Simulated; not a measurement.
## A series in volume per atom on GdRh

Periodic Kohn-Sham DFT of a crystal at fixed atoms; pressure and stress are positive in compression; the energy is the free energy less that of spherical unpolarised free atoms; site moments are those in the method's own spheres, positive along +z. The results are calculated, by an electronic-structure code.

Cell of the first row (space group Pm-3m, No. 221):
```
CELL_PARAMETERS angstrom
3.36550 0.00000 0.00000
0.00000 3.36550 0.00000
0.00000 0.00000 3.36550
ATOMIC_POSITIONS crystal
Gd 0.00000 0.00000 0.00000
Rh 0.50000 0.50000 0.50000
```

Settings of every row: method all-electron LAPW; functional PBE; relativity scalar; k mesh 10x10x10; filling fermi-dirac; smearing width 0.05 eV; basis error target 1 meV/atom; nucleus gaussian.

Atom:
```
element  start moment (bohr magneton)
     Gd                             7
     Rh                             0
```

Limits: no spin-orbit coupling on heavy atoms; open f shell, the state may not be the lowest; with one magnetic atom in the cell only parallel moments are possible.

```
row  volume per atom (Å³)  pressure (GPa)  energy less free atoms (eV/atom)  cell moment (bohr magneton)
  1                19.059           10.64                          -11.3993                        7.001
  2                 19.86           5.065                           -11.438                        7.003
  3                20.265           2.658                          -11.4477                        7.002
  4                 20.67           0.491                          -11.4517                        7.001
  5                21.481               ?                                 ?                            ?
```

Question: what pressure and energy less free atoms should row 5 give?

Worked fit of pressure. Take u = (V_r/V)^(2/3) − 1 with V_r = 20.062 Å³ an atom, which is twice the finite (Eulerian) strain; such expansions in the strain, on which the Birch-Murnaghan equation of state is built, carry the rest volume and the bulk modulus. The shown rows have u = 0.03478, 0.00677, -0.00669, -0.01971. Least squares give pressure = 3.8323 + 178.984 × u + 481.48 × u² GPa; a straight line predicts inner rows, each left out in turn, worse (root mean square 0.22 against 0.0031 GPa). The rows lie off it by 0.000, -0.001, 0.002, -0.001. The withheld row has u = -0.04454, so the fit gives 3.8323 + 178.984 × (-0.04454) + 481.48 × (-0.04454)² = -3.184 GPa.

The calculation gave -3.223 GPa. The fit lies 0.039 GPa (1.2 % of the value, 0.28 % of the column's range) above it; its largest miss of a shown row is 0.002 GPa. This row lies beyond the range of the fit.

Worked fit of energy less free atoms. Take u = (V_r/V)^(2/3) − 1 with V_r = 20.062 Å³ an atom, which is twice the finite (Eulerian) strain; such expansions in the strain, on which the Birch-Murnaghan equation of state is built, carry the rest volume and the bulk modulus. The shown rows have u = 0.03478, 0.00677, -0.00669, -0.01971. Least squares give energy less free atoms = −11.4436 + 0.7227 × u + 15.841 × u² eV/atom; a straight line predicts inner rows, each left out in turn, worse (root mean square 0.0072 against 5.2e-05 eV/atom). All shown rows lie on it to the printed digit. The withheld row has u = -0.04454, so the fit gives −11.4436 + 0.7227 × (-0.04454) + 15.841 × (-0.04454)² = -11.4444 eV/atom.

The calculation gave -11.4444 eV/atom. The fit meets it to the printed digit. This row lies beyond the range of the fit.

The other values of row 5: cell moment 6.997 bohr magneton.

Cost: 5 timed runs behind this (inputs of 2 atoms) took 69 s to 1.9 min of wall time each (median 73 s), on one thread of Arm Neoverse V1. Launch command: `dft run input.yaml --threads 1 --pin off --max-ram 3072MiB --backend cpu --events-out ev --progress --plain --runs-dir out`. The hosts were shared, so the times are rough. The program was a development build.
